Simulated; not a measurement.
Crystal: CrSBr.

```
Br Cr S
1.0
     3.54046    0.00000    0.00000
     0.00000    4.75547    0.00000
     0.00000    0.00000    8.39404
Br Cr S
2 2 2
Direct
  0.50000 0.50000 0.33404
  0.00000 0.00000 0.66596
  0.00000 0.50000 0.12126
  0.50000 0.00000 0.87874
  0.00000 0.00000 0.07050
  0.50000 0.50000 0.92950
```

The cell is a database's computed one.

Base run:

| Item | Value |
| --- | --- |
| Program | unnamed code |
| Functional | PBEsol |
| Potentials or basis | built-in PAW |
| Cutoff | 420 eV (not typed: the program's choice for these potentials) |
| k mesh | 6 × 5 × 3 |
| Occupations | fermi-dirac, width 0.05 eV |
| Spin | collinear spin, ferromagnetic start |
| Starting moments | [0.0, 0.0, 6.0, 6.0, 0.0, 0.0] μB |
| Fixed moment | 12 μB |

Its results: pressure 10.3 GPa; site moments Br +0.39; Cr +3.59; S +0.77 μB; largest force 1.420 eV/Å.

**Question.** The run is repeated on the same cell with these changes: fixed moment from 12 μB to 6 μB; moments at the start from [0.0, 0.0, 6.0, 6.0, 0.0, 0.0] to [0.0, 0.0, 3.0, 3.0, 0.0, 0.0]. What comes out?

**Answer.** Pressure -2.9 GPa; site moments Br +0.01; Cr +2.71; S -0.10 μB; largest force 0.340 eV/Å.

Caveats: the total moment is fixed, so each spin has its own Fermi level; only a ferromagnetic start was run, and an antiferromagnetic order may lie lower in energy; the PAW data sets come from PBE, with cores solved anew for the run's functional, which leaves a small shift of forces and pressure; the thresholds are loose for stress; forces of over 1 eV/Å show positions far from the minimum, so gaps and moduli don't describe the material at rest (some runs).

Cost: of two timed runs behind this (PBEsol single point; inputs of 6 atoms), the shorter needed 12 s of wall time and the longer 15 s, on 2 threads of Arm Neoverse V1. Launch command: `dft run input.yaml --threads 2 --pin off --max-ram 5632MiB --backend cpu --events-out ev --progress --plain --runs-dir out`. The hosts were shared, and the program was a development build.
